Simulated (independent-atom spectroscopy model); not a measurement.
Electron backscattering and penetration of Ni₃Bi₂S₂

Material: Ni₃Bi₂S₂, density 8.549 g/cm³ (from a DFT-relaxed cell). Monte Carlo simulation with 6000 electron tracks, free-atom Dirac elastic cross sections and the Joy-Luo stopping power; no straggling, secondaries or channelling.

Beam tilt 30° from the normal.

```tsv
beam (keV)	backscatter coefficient	mean exit energy / beam energy	depth holding 99 % of tracks (nm)	median deposition depth (nm)	radius holding 90 % of exits (nm)
7	0.44	0.74	220	59	110
10	0.45	0.75	360	100	200
30	0.46	0.77	2100	590	1100
```

Run: 1.4 s of CPU time on 1 thread of Intel(R) Xeon(R) Processor @ 2.60GHz (shared host), peak memory 0.87 GiB.
